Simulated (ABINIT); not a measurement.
TePd:

```
CELL_PARAMETERS angstrom
4.15210 0.00000 0.00000
-2.07605 3.59582 0.00000
0.00000 0.00000 5.67190
ATOMIC_POSITIONS crystal
Te 0.66667 0.33333 0.75000
Te 0.33333 0.66667 0.25000
Pd 0.00000 0.00000 0.50000
Pd 0.00000 0.00000 0.00000
```

```yaml
Program: ABINIT 10.8.3 (patched build)
Task: single point
Functional: PBE
Potentials_or_basis: JTH PAW PBE v2.0
Cutoff: 599 eV
k_mesh: 7 × 7 × 5
Occupations: fermi-dirac, width 0.05 eV
Spin: no spin polarisation
```

On this cell: pressure 5.6 GPa; largest force under 0.003 eV/Å; band gap on the k mesh none (metal or under the smearing width).

The same run follows on a disturbed copy (atoms moved at random, drawn with an rms of 0.05 Å):

```
CELL_PARAMETERS angstrom
4.15210 0.00000 0.00000
-2.07605 3.59582 0.00000
0.00000 0.00000 5.67190
ATOMIC_POSITIONS crystal
Te 0.66944 0.33727 0.74893
Te 0.33547 0.66746 0.24351
Pd 0.01528 0.01172 0.50876
Pd 0.98641 0.00465 0.00052
```

**Question.** What changes?

**Answer.** The energy (extrapolated to zero smearing) moves by +7.5 meV/atom; pressure 5.9 GPa; largest force 0.493 eV/Å; band gap on the k mesh none (metal or under the smearing width).

Forces in eV/Å, atoms in the order of the input:
```
Te  -0.046  0.093  0.045
Te  -0.146  0.093  0.282
Pd  -0.079 -0.128 -0.469
Pd   0.271 -0.057  0.142
```

Stress tensor (GPa, compression positive):
```
 6.17  0.22  0.02
 0.22  6.04 -0.02
 0.02 -0.02  5.39
```

Time and hardware: of two timed runs behind this (PBE single point; inputs of 4 atoms), the shorter needed 3.1 min of wall time and the longer 17 min, on one thread of Arm Neoverse V1. Launch command: `abinit run.abi > log 2>&1`. The hosts were shared with other jobs.
